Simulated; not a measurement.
**K₂PtCl₆: reading a single point**

```
Pt K Cl
1.0
     0.00000    4.87237    4.87237
     4.87237    0.00000    4.87237
     4.87237    4.87237    0.00000
Pt K Cl
1 2 6
Direct
  0.00000 0.00000 0.00000
  0.25000 0.25000 0.25000
  0.75000 0.75000 0.75000
  0.76346 0.23654 0.23654
  0.23654 0.76346 0.23654
  0.23654 0.76346 0.76346
  0.76346 0.23654 0.76346
  0.23654 0.23654 0.76346
  0.76346 0.76346 0.23654
```

The numbers come from plane-wave PAW DFT: r2SCAN, no spin polarisation, 500 eV, 5×5×5 Γ-centred k points, methfessel-paxton occupations (width 0.017 eV). Nothing was relaxed.

- Contacts: Pt–Cl at 2.31 Å: least valence density 0.72 e/Å³ and ELF 0.40 there. K–Cl at 3.45 Å: least valence density 0.04 e/Å³ and ELF 0.02 there, a closed-shell (ionic or weak) contact. Both are smooth PAW fields, read partly inside the augmentation spheres.
- Forces: The largest is on Cl9 (and as large on other atoms): 0.39 eV/Å, components (0.00, 0.00, -0.39). It makes 180° with the line to a nearest neighbour, Pt1 at 2.31 Å, pointing away from it.
- Electronic structure: The gap is 2.16 eV, direct at the points sampled.
- Band edges: Within 0.7 eV of the edges, the states project mainly on Cl p (77 %) and Pt d (22 %) below the gap and on Cl p (56 %) and Pt d (39 %) above it.

Origin: a database entry at a rescaled volume. Caveats: no spin-orbit coupling, which can shift this gap by tenths of an eV.

The run behind this (9 atoms in its input) took 59 s (wall time) on one thread (processor not recorded). The program was a development build.
